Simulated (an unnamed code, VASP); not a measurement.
# Si (Fd-3m): VASP beside the unnamed code

One calculation is typed for both programs; each brings its own data sets. How far apart do they land? The cell is taken from a series of runs on this material, whose earlier steps may have relaxed, scaled, displaced or heated it; both programs get it as it stands.

Method: plane waves, with VASP 6.6.1 beside it; PBE, in the unnamed code.

### Step 1. Set-up

Symmetry: Fd-3m, No. 227, cubic system. Conventional cell: a = 5.472 Å, b = 5.472 Å, c = 5.472 Å, α = 90.00°, β = 90.00°, γ = 90.00°. Si has 4 Si at 2.37 Å nearest. That group holds within 0.01 Å; judged at 0.001 Å it is R-3m (No. 166).

Structure file:

```xyz
8
Lattice="5.4717 0.0000 0.0000 0.0000 5.4717 0.0000 0.0000 0.0000 5.4717" Properties=species:S:1:pos:R:3 pbc="T T T"
Si    2.7352    2.7352    2.7352
Si    1.3685    1.3685    4.1044
Si    1.3685    4.1044    1.3685
Si    4.1044    1.3685    1.3685
Si    4.1044    4.1044    4.1044
Si    2.7352    5.4710    5.4710
Si    5.4710    2.7352    5.4710
Si    5.4710    5.4710    2.7352
```

### Step 2. VASP: single point, PBE

With cell and atoms fixed, the geometry can't cause a difference; cores, projectors, grids and the points listed under the comparison can.

Lines of VASP's logs that name or quote its potential files are left out.

INCAR

```
SYSTEM = Si
PREC = Accurate
ENCUT = 400
EDIFF = 1E-06
NELM = 120
ISMEAR = 0
SIGMA = 0.01
LREAL = .FALSE.
ALGO = Normal
GGA = PE
NBANDS = 24
LORBIT = 11
LWAVE = .FALSE.
LCHARG = .FALSE.
ISIF = 2
ISYM = 2
LASPH = .TRUE.
GGA_COMPAT = .FALSE.
EFERMI = MIDGAP
KPAR = 8
```

POSCAR

```
Si
1.0
    5.4716687850      0.0000000000      0.0000000000
    0.0000000000      5.4716687850      0.0000000000
    0.0000000000      0.0000000000      5.4716687850
Si
8
Direct
    0.4998859038      0.4998859038      0.4998859038
    0.2501140962      0.2501140962      0.7501140962
    0.2501140962      0.7501140962      0.2501140962
    0.7501140962      0.2501140962      0.2501140962
    0.7501140962      0.7501140962      0.7501140962
    0.4998859038      0.9998859038      0.9998859038
    0.9998859038      0.4998859038      0.9998859038
    0.9998859038      0.9998859038      0.4998859038
```

KPOINTS

```
Points of the shifted mesh
64
Reciprocal
 0.1250000000  0.1250000000  0.1250000000 1
 0.1250000000  0.1250000000  0.3750000000 1
 0.1250000000  0.1250000000  0.6250000000 1
 0.1250000000  0.1250000000  0.8750000000 1
 0.1250000000  0.3750000000  0.1250000000 1
 0.1250000000  0.3750000000  0.3750000000 1
 0.1250000000  0.3750000000  0.6250000000 1
 0.1250000000  0.3750000000  0.8750000000 1
 0.1250000000  0.6250000000  0.1250000000 1
 0.1250000000  0.6250000000  0.3750000000 1
 0.1250000000  0.6250000000  0.6250000000 1
 0.1250000000  0.6250000000  0.8750000000 1
 0.1250000000  0.8750000000  0.1250000000 1
 0.1250000000  0.8750000000  0.3750000000 1
 0.1250000000  0.8750000000  0.6250000000 1
 0.1250000000  0.8750000000  0.8750000000 1
 0.3750000000  0.1250000000  0.1250000000 1
 0.3750000000  0.1250000000  0.3750000000 1
 0.3750000000  0.1250000000  0.6250000000 1
 0.3750000000  0.1250000000  0.8750000000 1
 0.3750000000  0.3750000000  0.1250000000 1
 0.3750000000  0.3750000000  0.3750000000 1
 0.3750000000  0.3750000000  0.6250000000 1
 0.3750000000  0.3750000000  0.8750000000 1
 0.3750000000  0.6250000000  0.1250000000 1
 0.3750000000  0.6250000000  0.3750000000 1
 0.3750000000  0.6250000000  0.6250000000 1
 0.3750000000  0.6250000000  0.8750000000 1
 0.3750000000  0.8750000000  0.1250000000 1
 0.3750000000  0.8750000000  0.3750000000 1
 0.3750000000  0.8750000000  0.6250000000 1
 0.3750000000  0.8750000000  0.8750000000 1
 0.6250000000  0.1250000000  0.1250000000 1
 0.6250000000  0.1250000000  0.3750000000 1
 0.6250000000  0.1250000000  0.6250000000 1
 0.6250000000  0.1250000000  0.8750000000 1
 0.6250000000  0.3750000000  0.1250000000 1
 0.6250000000  0.3750000000  0.3750000000 1
 0.6250000000  0.3750000000  0.6250000000 1
 0.6250000000  0.3750000000  0.8750000000 1
 0.6250000000  0.6250000000  0.1250000000 1
 0.6250000000  0.6250000000  0.3750000000 1
 0.6250000000  0.6250000000  0.6250000000 1
 0.6250000000  0.6250000000  0.8750000000 1
 0.6250000000  0.8750000000  0.1250000000 1
 0.6250000000  0.8750000000  0.3750000000 1
 0.6250000000  0.8750000000  0.6250000000 1
 0.6250000000  0.8750000000  0.8750000000 1
 0.8750000000  0.1250000000  0.1250000000 1
 0.8750000000  0.1250000000  0.3750000000 1
 0.8750000000  0.1250000000  0.6250000000 1
 0.8750000000  0.1250000000  0.8750000000 1
 0.8750000000  0.3750000000  0.1250000000 1
 0.8750000000  0.3750000000  0.3750000000 1
 0.8750000000  0.3750000000  0.6250000000 1
 0.8750000000  0.3750000000  0.8750000000 1
 0.8750000000  0.6250000000  0.1250000000 1
 0.8750000000  0.6250000000  0.3750000000 1
 0.8750000000  0.6250000000  0.6250000000 1
 0.8750000000  0.6250000000  0.8750000000 1
 0.8750000000  0.8750000000  0.1250000000 1
 0.8750000000  0.8750000000  0.3750000000 1
 0.8750000000  0.8750000000  0.6250000000 1
 0.8750000000  0.8750000000  0.8750000000 1
```

Potentials, in the order of the species: Si (PBE family, release 64).

Run with:

```console
> mpirun -np 8 vasp_std
```

Numbers of over 12 decimals in the logs are rounded to 6 here.

Output:

```text
[banner, memory and clock lines left out]
running    8 mpi-ranks, on    1 nodes
 distrk:  each k-point on    1 cores,    8 groups
 distr:  one band on    1 cores,    1 groups

 POSCAR found type information on POSCAR Si
 POSCAR found :  1 types and       8 ions
|                                                                             |
|           W    W    AA    RRRRR   N    N  II  N    N   GGGG   !!!           |
|           W    W   A  A   R    R  NN   N  II  NN   N  G    G  !!!           |
|           W    W  A    A  R    R  N N  N  II  N N  N  G       !!!           |
|           W WW W  AAAAAA  RRRRR   N  N N  II  N  N N  G  GGG   !            |
|           WW  WW  A    A  R   R   N   NN  II  N   NN  G    G                |
|           W    W  A    A  R    R  N    N  II  N    N   GGGG   !!!           |
|                                                                             |
|     For optimal performance we recommend to set                             |
|       NCORE = 2 up to number-of-cores-per-socket                            |
|     NCORE specifies how many cores store one orbital (NPAR=cpu/NCORE).      |
|     This setting can greatly improve the performance of VASP for DFT.       |
|     The default, NCORE=1 might be grossly inefficient on modern             |
|     multi-core architectures or massively parallel machines. Do your        |
|     Unfortunately you need to use the default for GW and RPA                |
|     calculations (for HF NCORE is supported but not extensively tested      |
|     yet).                                                                   |
|                                                                             |

 LDA part: xc-table for (Slater+PW92), standard interpolation
 POSCAR, INCAR and KPOINTS ok, starting setup
 FFT: planning ... GRIDC
 FFT: planning ... GRID_SOFT
 FFT: planning ... GRID
 WAVECAR not read
 entering main loop
       N       E                     dE             d eps       ncg     rms          rms(c)
DAV:   1     0.594343539976E+02    0.59434E+02   -0.10454E+04  3072   0.893E+02
DAV:   2    -0.396097297871E+02   -0.99044E+02   -0.91816E+02  4104   0.143E+02
DAV:   3    -0.439831456292E+02   -0.43734E+01   -0.43237E+01  4048   0.292E+01
DAV:   4    -0.440563871356E+02   -0.73242E-01   -0.73150E-01  3720   0.487E+00
DAV:   5    -0.440582669651E+02   -0.18798E-02   -0.18792E-02  4056   0.675E-01    0.948E+00
DAV:   6    -0.435960448116E+02    0.46222E+00   -0.22986E-01  3600   0.192E+00    0.580E+00
DAV:   7    -0.433821715379E+02    0.21387E+00   -0.49025E-01  3784   0.292E+00    0.330E-01
DAV:   8    -0.433868889845E+02   -0.47174E-02   -0.29147E-02  3496   0.769E-01    0.126E-01
DAV:   9    -0.433877145278E+02   -0.82554E-03   -0.13628E-03  3968   0.186E-01    0.114E-01
DAV:  10    -0.433879440661E+02   -0.22954E-03   -0.49733E-04  3552   0.103E-01    0.461E-02
DAV:  11    -0.433879455549E+02   -0.14889E-05   -0.10962E-05  4048   0.160E-02    0.385E-03
DAV:  12    -0.433879472546E+02   -0.16997E-05   -0.18040E-06  2600   0.697E-03    0.424E-03
DAV:  13    -0.433879463504E+02    0.90427E-06   -0.50238E-07  2416   0.333E-03
   1 F= -.43387946E+02 E0= -.43387946E+02  d E =0.000000E+00
```

From OUTCAR (step 2):

```text
ion  position               nearest neighbor table
   1  0.500  0.500  0.500-   2 2.37   3 2.37   4 2.37   5 2.37
   2  0.250  0.250  0.750-   1 2.37   6 2.37   7 2.37   8 2.37
   3  0.250  0.750  0.250-   1 2.37   6 2.37   8 2.37   7 2.37
   4  0.750  0.250  0.250-   1 2.37   7 2.37   8 2.37   6 2.37
   5  0.750  0.750  0.750-   6 2.37   7 2.37   8 2.37   1 2.37
   6  0.500  1.000  1.000-   2 2.37   3 2.37   5 2.37   4 2.37
   7  1.000  0.500  1.000-   2 2.37   4 2.37   5 2.37   3 2.37
   8  1.000  1.000  0.500-   3 2.37   4 2.37   5 2.37   2 2.37

  LATTYP: Found a simple cubic cell.
 ALAT       =     5.4716687850

 Subroutine GETGRP returns: Found 12 space group operations
 (whereof  6 operations were pure point group operations)

The static configuration has the point symmetry C_3v.
 The point group associated with its full space group is D_3d.

   k-points           NKPTS =     64   k-points in BZ     NKDIM =     64   number of bands    NBANDS=     24

   dimension x,y,z NGX =    36 NGY =   36 NGZ =   36
   dimension x,y,z NGXF=    72 NGYF=   72 NGZF=   72

   ENCUT  =  400.0 eV  29.40 Ry    5.42 a.u.   8.92  8.92  8.92*2*pi/ulx,y,z

   NELECT =      32.0000    total number of electrons

 k-points in reciprocal lattice and weights: Points of the shifted mesh
   0.12500000  0.12500000  0.12500000       0.016
   0.12500000  0.12500000  0.37500000       0.016
   0.12500000  0.12500000  0.62500000       0.016
   0.12500000  0.12500000  0.87500000       0.016
   0.12500000  0.37500000  0.12500000       0.016
   0.12500000  0.37500000  0.37500000       0.016
   0.12500000  0.37500000  0.62500000       0.016
   0.12500000  0.37500000  0.87500000       0.016
   0.12500000  0.62500000  0.12500000       0.016
[...]
0.87500000  0.87500000  0.62500000       0.016
   0.87500000  0.87500000  0.87500000       0.016

 average (electrostatic) potential at core
       1 -83.4983       2 -83.4983       3 -83.4983       4 -83.4983       5 -83.4983
       6 -83.4983       7 -83.4983       8 -83.4983

 E-fermi :   5.9296

 k-point     1 :       0.1250    0.1250    0.1250
  band No.  band energies     occupation
    ...
     12       2.9746      2.00000
     13       2.9746      2.00000
     14       4.0182      2.00000
     15       5.3145      2.00000
     16       5.3145      2.00000
     17       6.5315      0.00000
     18       6.5315      0.00000
     19       6.5315      0.00000
     20       7.5903      0.00000
     21       7.5903      0.00000
    ...

 k-point     2 :       0.1250    0.1250    0.3750
  band No.  band energies     occupation
    ...
     12       2.7117      2.00000
     13       2.9973      2.00000
     14       3.4397      2.00000
     15       4.3115      2.00000
     16       4.3726      2.00000
     17       6.9711      0.00000
     18       7.7446      0.00000
     19       7.9937      0.00000
     20       7.9937      0.00000
     21       8.5062      0.00000
    ...

 k-point     3 :       0.1250    0.1250    0.6250
  band No.  band energies     occupation
    ...
     12       2.7142      2.00000
     13       2.9881      2.00000
     14       3.4403      2.00000
     15       4.3104      2.00000
     16       4.3861      2.00000
     17       6.9721      0.00000
     18       7.7450      0.00000
     19       8.0005      0.00000
     20       8.0005      0.00000
     21       8.5074      0.00000
    ...

  Total       -0.1646765     -0.1646765     -0.1646765     -0.0445409     -0.0445409     -0.0445409
  in kB       -1.6105815     -1.6105815     -1.6105815     -0.4356220     -0.4356220     -0.4356220
  external PRESSURE =      -1.6105815 kB  Pullay stress =       0.0000000 kB

  energy-cutoff  :      400.00
  volume of cell :      163.82
      direct lattice vectors                 reciprocal lattice vectors
     5.471668785  0.000000000  0.000000000     0.182759600  0.000000000  0.000000000
     0.000000000  5.471668785  0.000000000     0.000000000  0.182759600  0.000000000
     0.000000000  0.000000000  5.471668785     0.000000000  0.000000000  0.182759600

 POSITION                                       TOTAL-FORCE (eV/Angst)
 -----------------------------------------------------------------------------------
      2.73521      2.73521      2.73521         0.016168      0.016168      0.016168
      1.36854      1.36854      4.10438        -0.016168     -0.016168     -0.016168
      1.36854      4.10438      1.36854        -0.016168     -0.016168     -0.016168
      4.10438      1.36854      1.36854        -0.016168     -0.016168     -0.016168
      4.10438      4.10438      4.10438        -0.016168     -0.016168     -0.016168
      2.73521      5.47104      5.47104         0.016168      0.016168      0.016168
      5.47104      2.73521      5.47104         0.016168      0.016168      0.016168
      5.47104      5.47104      2.73521         0.016168      0.016168      0.016168
 -----------------------------------------------------------------------------------
    total drift:                               -0.000000     -0.000000     -0.000000

  FREE ENERGIE OF THE ION-ELECTRON SYSTEM (eV)
  ---------------------------------------------------
  free  energy   TOTEN  =       -43.3879463504 eV

  energy  without entropy=      -43.3879463504  energy(sigma->0) =      -43.38794635

 total charge
# of ion       s       p       d       tot
------------------------------------------
    1        0.751   0.927   0.000   1.678
    2        0.751   0.927   0.000   1.678
    3        0.751   0.927   0.000   1.678
    4        0.751   0.927   0.000   1.678
    5        0.751   0.927   0.000   1.678
    6        0.751   0.927   0.000   1.678
    7        0.751   0.927   0.000   1.678
    8        0.751   0.927   0.000   1.678
--------------------------------------------------
tot          6.004   7.418   0.000  13.422

[... 3 further parts left out ...]
```

The run ends at a pressure of -0.16 GPa, with forces up to 0.028 eV/Å.

### Step 3. The unnamed code: single point, PBE

The unnamed code runs on its default PAW (the set named soft_2) files.

The same cell, functional and mesh now go to the unnamed code.

input.yaml

```yaml
crystal:
  lattice:
    - [5.471668785, 0.0, 0.0]
    - [0.0, 5.471668785, 0.0]
    - [0.0, 0.0, 5.471668785]
  atoms:
    - { symbol: Si, position: [0.4998859037987, 0.4998859037987, 0.4998859037987] }
    - { symbol: Si, position: [0.2501140962013, 0.2501140962013, 0.7501140962013] }
    - { symbol: Si, position: [0.2501140962013, 0.7501140962013, 0.2501140962013] }
    - { symbol: Si, position: [0.7501140962013, 0.2501140962013, 0.2501140962013] }
    - { symbol: Si, position: [0.7501140962013, 0.7501140962013, 0.7501140962013] }
    - { symbol: Si, position: [0.4998859037987, 0.9998859037987, 0.9998859037987] }
    - { symbol: Si, position: [0.9998859037987, 0.4998859037987, 0.9998859037987] }
    - { symbol: Si, position: [0.9998859037987, 0.9998859037987, 0.4998859037987] }
basis:
  ecutwfc: 300.0
  ecutrho_ratio: 4
  xc_grid: 2
  fft_grid_basis: typed
  precision: f64
kpoints:
  mp_grid: { grid: [4, 4, 4], shift: [0.5, 0.5, 0.5] }
  band_path: { path: [VBM, CBM], npoints: 1 }
hamiltonian:
  pseudopotentials: { kind: paw }
scf:
  max_iter: 120
  self_checks: high
  occupations: { method: fixed }
checkpoint:
  write: "../host.point.run"
  compress: false
  write_wavefunctions: true
  write_every: 100000
```

Run with:

```console
> dft run input.yaml --threads 2 --pin off --max-ram 4710MiB --backend cpu --events-out ev --progress --plain --runs-dir out
```

Output:

```text
Warning: basis.ecutwfc = 300 eV is below the records' recommended 420 eV, and the density's cutoff is lower with it unless basis.ecutrho_ratio is high enough to keep the records' density cutoff: compare with a run at a higher cutoff
Warning: basis.ecutrho_ratio = 4 (ecutrho = 1200 eV) is below the records' recommended 1680 eV
Engine: dft, aarch64-unknown-linux-gnu
Pseudopotentials: kind: paw
Pseudopotential: Si, paw, valence charge 4, recommended cutoff 420 eV (normal), Si.paw
Functional definition: PBE
  parameter kappa = 0.804
  parameter beta = 0.066725
  exchange = pbe_x(kappa = kappa, mu = beta*pi^2/3)
  correlation = pbe_c(beta = beta)
Crystal: 8 atoms, lattice volume = 163.817 Å³
Basis set: ecut = 300 eV, 1935 PW (Γ), exchange–correlation on 64×64×64 points (8 copies of the dense FFT grid, shifted against one another)
Bands: 24, of which v1, the nominal top of the filled ones, is band 16 counted from 1 (15 counted from 0)
Symmetry: 48 space group operations
Space group: R-3m (ITA 166), of the structure as read, at distance tolerance 5.5e-5 Å
k-points: 10 of 64
Non-local potential: Si, projectors of the file, l = 0: 2, l = 1: 2, l = 2: 2
PAW form: soft (Blöchl's): semilocal exchange-correlation on the pseudo side does not see the compensation charge
PAW one-centre angular grid: Si, 110 points (default); XC on 64 Gauss nodes
Initial density: superposition of atomic densities (neutral atoms: chi_scale 0, normalization atom), corrected by the library's trained network
Initial wavefunctions: pseudopotential atomic-orbital guess
Functional: x = pbe(κ = 0.804, μ = 0.219515), c = pbe(β = 0.066725)
SCF iter   1: F=—  HF=-5086.323839 eV  |F-HF|=—  |Δ(HF+E_count)|=         —  Δρ=1.56e-3  dr2=1.98e-3  ethr=1.77e-3  ⟨swp⟩=4.8  Hψ=1072  notcnv=0  defer=54
preconditioner: auto → Resta (q_TF=auto, 2.078 Å⁻¹)  ε∞=5.4  [insulator: Δε(μ)=1.195 eV  Ē_g=7.821 eV  n_scr=26 (ndim 8)  ℏωp=16.4 eV  f_vac=0.000  ε∞_Penn≈5.4]
SCF iter   2: F=—  HF=-5086.326273 eV  |F-HF|=—  |Δ(HF+E_count)|=   2.43e-3  Δρ=7.99e-4  dr2=5.35e-4  ethr=6.20e-6  ⟨swp⟩=2.0  Hψ=504  notcnv=0  defer=56
SCF iter   3: F=—  HF=-5086.326854 eV  |F-HF|=—  |Δ(HF+E_count)|=   5.81e-4  Δρ=1.12e-4  dr2=2.40e-5  ethr=1.67e-6  ⟨swp⟩=3.0  Hψ=393  notcnv=0  defer=56
SCF iter   4: F=—  HF=-5086.325638 eV  |F-HF|=—  |Δ(HF+E_count)|=   1.22e-3  Δρ=3.12e-5  dr2=1.70e-6  ethr=7.49e-8  ⟨swp⟩=2.0  Hψ=369  notcnv=0  defer=36
iter 5 did not close the SCF: its close was put off for the readings that it lacked (scf_convergence_deferred on its scf_iter line)
SCF iter   5: F=-5086.325640 eV  HF=-5086.325640 eV  |F-HF|=3.87e-8  |Δ(HF+E_count)|=   1.90e-6  Δρ=6.97e-6  dr2=4.42e-8  ethr=5.33e-9  ⟨swp⟩=2.0  Hψ=369  notcnv=0  defer=37
SCF iter   6: F=-5086.325640 eV  HF=-5086.325640 eV  |F-HF|=2.15e-9  |Δ(HF+E_count)|=   4.40e-8  Δρ=2.53e-6  dr2=5.98e-9  ethr=1.38e-10  ⟨swp⟩=7.6  Hψ=1166  notcnv=0
SCF 1 converged in 6 iterations: F = -5086.325640 eV  dr2 = 5.98e-9
  greatest PAW one-centre occupation: 0.633 electrons in one spin orbital (limit 2), on the Si atom at site 7 (counted from 0), in its partial waves of l = 0
NSCF: frozen V_eff on 32 k-points
NSCF: frozen V_eff on 32 k-points
[...]
SCF converged after 6 iterations
Free energy (F): -5086.325640 eV
Harris-Foulkes:  -5086.325640 eV  (|F-HF|=2.15e-9)
Internal energy: -5086.325640 eV  (E = F + TS)
E sigma→0 (E₀):  -5086.325640 eV
Fermi energy:    5.730054 eV
--- Per-component energies (eV) ---
  E_band       = 32.019165
  E_kinetic    = 320.172857
  E_local      = -224.538341  (includes V_loc(G=0)·N_el)
  E_nonlocal   = 207.243240
  E_hartree    = 60.720506
  E_xc         = -440.461781
  E_vxc        = -372.558696  (∫ρ·V_xc dr)
  E_paw        = -4102.179719  (= ΣΔE_a)
  E_vpaw       = -19.740541  (= ΣTr[D̂ρ^β])
  E_aug_tail   = 0.000155  (compensation charges beyond the density's cutoff)
  E_ewald      = -907.282558
  E_smearing   = -0.000000  (= −TS)
  E_closure    = -0.000000  (closes the sum)
  Σ components = -5086.325640   (vs F -5086.325640, Δ=0.00e0)
--- Band table (eV; the first three rows and the last of 10) ---
  k-point 0: bands = [... 12 lower, 3.3733, 4.4166, 5.7168, 5.7168, 6.9278, 6.9278, 6.9278, 7.9869, ... 4 higher]
  k-point 1: bands = [... 12 lower, 3.3957, 3.8385, 4.7112, 4.7718, 7.3676, 8.1413, 8.3905, 8.3905, ... 4 higher]
  k-point 2: bands = [... 12 lower, 3.3865, 3.8391, 4.7101, 4.7853, 7.3687, 8.1417, 8.3973, 8.3973, ... 4 higher]
  k-point 9: bands = [... 12 lower, 4.4747, 4.4747, 4.9296, 4.9423, 7.5837, 8.1544, 8.1595, 8.1595, ... 4 higher]
```

The job ended after 6 s (2 threads of Arm Neoverse V2, shared host; peak memory 0.32 GiB).

### Step 4. Comparison

Known differences besides the potentials themselves: fixed occupations in the unnamed code, narrow Gaussian smearing in VASP; the cutoff is 300 eV in the unnamed code and 400 eV in VASP; the unnamed code's log warns that its cutoff lies below the recommended one. Total energies have different zeros and are not compared.

The two programs side by side:

| quantity | unnamed code | VASP | difference |
| --- | --- | --- | --- |
| gap on the k mesh (eV) | 1.198 | 1.204 | -0.006 |

A gap on the mesh is an upper bound, since the band edges may lie between its points.

### Step 5. Summary of results

```
difference in gap on the k mesh (single point, PBE) : -0.0061 eV
```

**Reading.** The difference in gap on the k mesh is -0.0061 eV (single point, PBE), within the 0.08 eV picked in this series as the mark of a large difference. 1 further pair of this series is not shown here. Such differences can come from data sets, numerical settings and the points named under the comparisons, not from the functional's error against experiment.

[Lines on the potential files, build, host, timing and source positions are cut from VASP's logs without a mark.]

[Logs are printed without paths, hosts, clocks, repeated set-up lines and the standing remarks that a program may print on its own settings, such as how far it seeks lower states.]

[Hosts, paths, dates, database ids (printed as entryN), source tags and the programs' standing remarks are cut or masked in the printed files.]

[VASP runs that did not converge can be left out without a line of their own.]
